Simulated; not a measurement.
Runs of the program on TiSi. It takes space group Cmmm (No. 65, orthorhombic). The conventional cell has a = 3.632 Å, b = 4.235 Å, c = 3.804 Å, α = 90.00°, β = 90.00°, γ = 90.00°. Ti (site symmetry mmm) has 8 Si at 2.63 to 2.85 Å and 4 Ti at 2.79 Å as nearest neighbours. Around Si (site symmetry mmm) lie 8 Ti at 2.63 to 2.85 Å and 4 Si at 2.79 Å. The cell comes from a database or a generator and needn't be the stable form of this composition.

```tsv
task	level	cell	cutoff (eV)	points for each segment of the path	gap on the mesh (eV)	pressure (GPa)	relaxed volume (Å³/atom)
single point	r2SCAN50	as given	500	-	none	(b)	-
band structure	HSEsol	as given	420	4	none	-4.9	-
relaxation of cell and atoms	PBE0	relaxed	420	-	none	0.0	(a)
single point	r2SCAN0	as given	500	-	none	-2.8	-
relaxation of cell and atoms	HSE03	relaxed	420	-	none	0.0	14.63
```

Alike in all rows: potentials or basis built-in PAW; no spin polarisation; k mesh 5 × 5 × 4; smearing fermi-dirac 0.05 eV; the mesh is coarse, so values aren't converged.

Q: Estimate the missing entries.

A: (a) 14.54; (b) -3.1.

Caveats: all runs use coarse meshes; the PAW data sets come from PBE, with cores solved anew for the run's functional, which leaves a small shift of forces and pressure; the thresholds are loose for stress (some runs); the plane-wave basis is chosen anew once the cell has moved, so the energies of steps on either side of that aren't comparable (some runs).

A gap of «none» marks a metal or a gap under the smearing width.

Time and hardware: 5 timed runs behind this (inputs of 2 atoms) took 22 s to 2 min of wall time each (median 31 s), on 2 threads of AMD EPYC 7R13 (Zen 3) or Arm Neoverse V1, plus one NVIDIA H100 GPU for 3 of the runs. Of these: r2SCAN0 single point, 22 s on 2 threads; HSE03 cell relaxation, 2 min on one NVIDIA H100 GPU, with 2 threads. The times give a sense of scale, and aren't a controlled comparison. The hosts were shared with other jobs. The program was a development build.
